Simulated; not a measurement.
# BP (F-43m): a single-point run

Aim: a sound single-point run of BP (F-43m). The structure is shown as the input types it.

Program: an electronic-structure code. Level of theory: DFT PBEsol, scalar-relativistic, plane waves, PAW. These are calculated values, not measurements.

### 1 The system as given

The structure is cubic, space group F-43m (No. 216). Conventional cell: a = 4.520 Å, b = 4.520 Å, c = 4.520 Å, α = 90.00°, β = 90.00°, γ = 90.00°. B (site symmetry -43m) has 4 P at 1.96 Å as nearest neighbours. Around P (site symmetry -43m) lie 4 B at 1.96 Å.

Coordinates:

```cif
data_structure
_symmetry_space_group_name_H-M 'F-43m'
_symmetry_Int_Tables_number 216
_cell_length_a 4.5201
_cell_length_b 4.5201
_cell_length_c 4.5201
_cell_angle_alpha 90.000
_cell_angle_beta 90.000
_cell_angle_gamma 90.000
_cell_volume 92.35
loop_
_atom_site_label
_atom_site_type_symbol
_atom_site_symmetry_multiplicity
_atom_site_Wyckoff_symbol
_atom_site_fract_x
_atom_site_fract_y
_atom_site_fract_z
_atom_site_occupancy
B1 B 4 a 0.00000 0.00000 0.00000 1
P1 P 4 c 0.25000 0.25000 0.25000 1
```

### 2 Running it

Contents of input.yaml:

```yaml
crystal:
  lattice:
    - [0.0, 2.2600546357, 2.2600546357]
    - [2.2600546357, 0.0, 2.2600546357]
    - [2.2600546357, 2.2600546357, 0.0]
  atoms:
    - { symbol: B, position: [0.0, 0.0, 0.0] }
    - { symbol: P, position: [0.75, 0.75, 0.75] }
basis:
  ecutwfc: 420
  ecutrho_ratio: 4
kpoints:
  mp_grid: { grid: [12, 12, 12] }
hamiltonian:
  xc: pbesol
scf:
  occupations: { method: gaussian, width: 5.0 }
  max_iter: 60
output:
  forces: true
  stress: true
```

On the command line:

```bash
> dft run input.yaml --threads 4 --pin off --max-ram 4096MiB --backend cpu --events-out ev --progress --plain --runs-dir out
```

Output:

```text
Warning: RAYON_NUM_THREADS=4 ignored (pool sized by the plan → 4); use --threads N
band count auto-derived: 13 (N_el = 8.0; filled up to band 4; 8 by the electrons, moments and atoms)
Engine: dft, aarch64-unknown-linux-gnu
Pseudopotentials: kind: paw
Pseudopotential: B, paw, valence charge 3, recommended cutoff 420 eV (normal), B.paw
Pseudopotential: P, paw, valence charge 5, recommended cutoff 420 eV (normal), P.paw
Functional definition: PBEsol
  exchange = pbesol_x
  correlation = pbesol_c
Crystal: 2 atoms, lattice volume = 23.088 Å³
Basis set: ecut = 420 eV, 459 PW (Γ), exchange–correlation on 48×48×48 points (8 copies of the dense FFT grid, shifted against one another)
Bands: 13, of which v1, the nominal top of the filled ones, is band 4 counted from 1 (3 counted from 0)
Symmetry: 24 space group operations
Space group: F-43m (ITA 216), of the structure as read, at distance tolerance 2.8e-5 Å
k-points: 72 of 1728 (time reversal used)
Non-local potential: B, projectors of the file, l = 0: 2, l = 1: 2, l = 2: 1
Non-local potential: P, projectors of the file, l = 0: 2, l = 1: 2, l = 2: 2
PAW form: soft (Blöchl's): semilocal exchange-correlation on the pseudo side does not see the compensation charge
PAW frozen core: B, regenerated for the run's functional, and the local potential with it (the file was generated under x = pbe(κ = 0.804, μ = 0.2195149727645171), c = pbe(β = 0.06672455060314922))
PAW frozen core: P, regenerated for the run's functional, and the local potential with it (the file was generated under x = pbe(κ = 0.804, μ = 0.2195149727645171), c = pbe(β = 0.06672455060314922))
PAW one-centre angular grid: B, 110 points (default); XC on 64 Gauss nodes
PAW one-centre angular grid: P, 110 points (default); XC on 64 Gauss nodes
Initial density: superposition of atomic densities (neutral atoms: chi_scale 0, normalization atom), corrected by the library's trained network
Initial wavefunctions: pseudopotential atomic-orbital guess
Functional: x = pbesol(κ = 0.804, μ = 0.12345679012345678), c = pbesol(β = 0.046)
SCF iter   1: F=—  HF=-896.299025 eV  |F-HF|=—  |Δ(HF+E_count)|=         —  Δρ=2.22e-2  dr2=1.20e-1  ethr=1.77e-3  ⟨swp⟩=4.7  Hψ=5927  notcnv=0
preconditioner: auto → none  [metal: Δε(μ)=1.078 eV  Ē_g=18.255 eV  σ=5.000 eV  W_gap=0.12  n_scr=0 (ndim 8)  ℏωp=21.9 eV  f_vac=0.000  D(μ)=0.59/eV (n_scr^D=0)]
SCF iter   2: F=—  HF=-896.264955 eV  |F-HF|=—  |Δ(HF+E_count)|=   3.41e-2  Δρ=8.13e-3  dr2=1.31e-2  ethr=1.50e-3  ⟨swp⟩=1.0  Hψ=1512  notcnv=0
SCF iter   3: F=—  HF=-896.262021 eV  |F-HF|=—  |Δ(HF+E_count)|=   2.93e-3  Δρ=1.72e-3  dr2=5.82e-4  ethr=1.64e-4  ⟨swp⟩=2.1  Hψ=1234  notcnv=0
SCF iter   4: F=—  HF=-896.261900 eV  |F-HF|=—  |Δ(HF+E_count)|=   1.21e-4  Δρ=5.43e-4  dr2=3.30e-5  ethr=7.28e-6  ⟨swp⟩=2.1  Hψ=1403  notcnv=0
SCF iter   5: F=—  HF=-896.261904 eV  |F-HF|=—  |Δ(HF+E_count)|=   3.33e-6  Δρ=2.95e-5  dr2=2.05e-7  ethr=4.12e-7  ⟨swp⟩=2.3  Hψ=1252  notcnv=0
SCF iter   6: F=-896.261904 eV  HF=-896.261904 eV  |F-HF|=1.89e-9  |Δ(HF+E_count)|=   1.81e-8  Δρ=5.45e-6  dr2=4.82e-9  ethr=1.25e-9  ⟨swp⟩=4.2  Hψ=2789  notcnv=0
SCF 1 converged in 6 iterations: F = -896.261904 eV  dr2 = 4.82e-9
SCF converged after 6 iterations
Free energy (F): -896.261904 eV
Harris-Foulkes:  -896.261904 eV  (|F-HF|=1.89e-9)
Internal energy: -888.903748 eV  (E = F + TS)
E sigma→0 (E₀):  -892.582826 eV
Entropy (-TS):   -7.358156 eV (-3679.078 meV/atom)
Fermi energy:    9.627706 eV
--- Per-component energies (eV) ---
  E_band       = 25.953447
  E_kinetic    = 124.558239
  E_local      = -64.183039  (includes V_loc(G=0)·N_el)
  E_nonlocal   = 45.544688
  E_hartree    = 15.108723
  E_xc         = -93.778924
  E_vxc        = -99.832460  (∫ρ·V_xc dr)
  E_paw        = -629.592742  (= ΣΔE_a)
  E_vpaw       = -10.351082  (= ΣTr[D̂ρ^β])
  E_aug_tail   = 0.000001  (compensation charges beyond the density's cutoff)
  E_ewald      = -286.621502
  E_core_change = 0.060807  (= ΣΔE_core)
  E_smearing   = -7.358156  (= −TS)
  E_closure    = 0.000000  (closes the sum)
  Σ components = -896.261904   (vs F -896.261904, Δ=0.00e0)
--- Forces (eV/Å), atoms counted from 1 ---
  atom   1  B     -0.00000000     0.00000000     0.00000000
  atom   2  P     -0.00000000    -0.00000000     0.00000000
  max |Σ_I F_I| component: 3.12e-16 eV/Å
--- Stress (GPa, compression-positive) ---
       16.574797      -0.000000      -0.000000
        0.000000      16.574797       0.000000
       -0.000000       0.000000      16.574797
  P = ⅓ Tr σ = 16.5748 GPa (165.748 kbar)
```

Run time: 0.75 s. Hardware: 4 threads of an Arm CPU, shared host; peak memory 0.28 GiB.

### 3 A second look at the input

This run ends as converged. It gives a pressure of 17 GPa, which is large; a structure far from rest gives such values too, whatever the setting.

Look at the input: scf.occupations.width is 5.0. Occupations are smeared over electronvolts, wider than many features of the bands.

To check: set scf.occupations.width to 0.05.

### 4 A check with that setting changed

Besides the cure, the input differs in scf.max_iter, output requests.

Changes to input.yaml since step 2:

```diff
@@ -16,4 +16,3 @@
 scf:
-  occupations: { method: gaussian, width: 5.0 }
-  max_iter: 60
+  occupations: { method: gaussian, width: 0.05 }
 output:
@@ -21 +20,2 @@
   stress: true
+  eigenvalues: true
```

On the command line:

```bash
> dft run input.yaml --threads 4 --pin off --max-ram 4096MiB --backend cpu --events-out ev --progress --plain --runs-dir out
```

Excerpt of the output:

```text
[...]
Basis set: ecut = 420 eV, 459 PW (Γ), exchange–correlation on 48×48×48 points (8 copies of the dense FFT grid, shifted against one another)
[...]
k-points: 72 of 1728 (time reversal used)
[...]
SCF iter   1: F=—  HF=-893.590918 eV  |F-HF|=—  |Δ(HF+E_count)|=         —  Δρ=4.62e-3  dr2=6.02e-3  ethr=1.77e-3  ⟨swp⟩=6.1  Hψ=5347  notcnv=0
preconditioner: auto → none  [insulator: Δε(μ)=1.078 eV  Ē_g=12.830 eV  σ=0.050 eV  W_gap=1.00  n_scr=0 (ndim 8)  ℏωp=21.9 eV  f_vac=0.000  D(μ)=0.00/eV (n_scr^D=0)  ε∞_Penn≈3.9]
SCF iter   2: F=—  HF=-893.589528 eV  |F-HF|=—  |Δ(HF+E_count)|=   1.39e-3  Δρ=1.66e-3  dr2=6.85e-4  ethr=7.52e-5  ⟨swp⟩=2.2  Hψ=1376  notcnv=0
[...]
SCF iter   5: F=—  HF=-893.589367 eV  |F-HF|=—  |Δ(HF+E_count)|=   1.04e-6  Δρ=3.32e-5  dr2=3.24e-7  ethr=2.57e-8  ⟨swp⟩=2.3  Hψ=834  notcnv=0
SCF iter   6: F=-893.589367 eV  HF=-893.589367 eV  |F-HF|=2.43e-8  |Δ(HF+E_count)|=   9.51e-8  Δρ=1.09e-5  dr2=3.33e-8  ethr=1.25e-9  ⟨swp⟩=5.2  Hψ=2917  notcnv=0
[...]
SCF converged after 6 iterations
Free energy (F): -893.589367 eV
[...]
E sigma→0 (E₀):  -893.589367 eV
Fermi energy:    9.941489 eV
[...]
  P = ⅓ Tr σ = 0.0025 GPa (0.025 kbar)
[...]
```

It took 0.74 s on 4 threads of an Arm CPU, shared host; peak memory 0.28 GiB.

| run | ending | energy change | pressure (GPa) | gap (eV) | force (eV/Å) | cycles | time |
| --- | --- | --- | --- | --- | --- | --- | --- |
| first try | converged | +503.3 meV/atom (σ→0) | 16.6 | 1.26 | 0.00 | 6 | 0.75 s |
| second try | converged | 0 | 0.0 | 1.11 | 0.00 | 6 | 0.74 s |

### 5 Summary of results

| quantity | value |
| --- | --- |
| first try | converged, 6 SCF cycles |
| fault in the input | smearing far too wide |
| second try | converged, 6 SCF cycles |
| energy (zero set by the potentials) | -893.5894 eV |
| pressure | 0.00 GPa |
| gap on the mesh | 1.11 eV |
| largest force | 0.000 eV/Å |

In words: Both runs converge, but the first lies +503.3 meV/atom from the second (σ→0 energies, a poor extrapolation at such a width); on mending, the pressure goes from 16.6 to 0.0 GPa, the gap on the mesh goes from 1.26 to 1.11 eV. The second, on usual settings, is the one to trust of the two, though its own convergence isn't tested here.

The gaps are Kohn-Sham values of a semilocal functional, not quasiparticle or optical gaps. Such gaps usually fall short of the measured ones.
